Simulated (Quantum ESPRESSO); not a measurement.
Runs of Quantum ESPRESSO 7.5 on CrB2. It takes space group P6/mmm (No. 191, hexagonal). The conventional cell has a = 2.970 Å, b = 2.970 Å, c = 3.070 Å, α = 90.00°, β = 90.00°, γ = 120.00°. Cr (site symmetry 6/mmm) is surrounded by 12 B at 2.30 Å. Around B (site symmetry -6m2) lie 3 B at 1.71 Å. 

```tsv
task	level	potentials or basis	spin	U	cell	k mesh	cutoff (eV)	smearing	iterations	mixing beta	k mesh for the Wannier functions	start of the occupations	hubbard projectors	mesh quality	gap on the mesh (eV)	pressure (GPa)	moment (μB)
Wannier functions	PBEsol	GBRV 1.5 PBEsol	collinear, ferromagnetic start	-	as given	8 × 8 × 7	612	fermi-dirac 0.05 eV	0	0.3	6 × 6 × 5	-	-	coarse	none	-11.1	1.15
Hubbard U by linear response	PBEsol+U	GBRV 1.5 PBEsol	collinear, ferromagnetic start	Cr d U = 3.5 eV	as given	8 × 8 × 8	612	gaussian 0.2 eV	-	0.3	-	default	ortho-atomic	not flagged	none	(a)	2.49
phonons	PBE	JTH 2.0 PBE	collinear, ferromagnetic start	-	relaxed	10 × 10 × 9	490	gaussian 0.272 eV	-	0.3	-	-	-	not flagged	none	-	1.02
energy-loss spectrum	PBEsol	PseudoDojo 0.4.1 SR PBEsol standard	off	-	volume scaled by 0.92	6 × 6 × 6	1279	gaussian 0.2 eV	200	0.5	-	-	-	coarse	none	(b)	-
```

**Question.** Estimate the missing entries.

**Answer.** (a) 10.0; (b) 10.3.

Caveats: some runs use coarse meshes; a cell with one magnetic atom can't hold antiferromagnetic order, which such compounds often take (some runs); the U is typed as a test and isn't derived for this compound (some runs); the mesh is thin for the phonons of a metal (some runs); the cutoff is low for these files, which shifts pressure and relaxed volume (some runs); the wave vector is under the mesh spacing, so the intraband response is poorly sampled (some runs); the Lanczos chain is short for so many electrons, so humps in the spectrum may be artefacts (some runs).

A gap of «none» marks a metal or a gap under the smearing width.

Timing: 4 timed runs behind this took 4.8 to 22 min of wall time each, on one thread of various Arm Neoverse processors. For example: PBE phonon run, 22 min. The hosts were shared, so the times are rough.
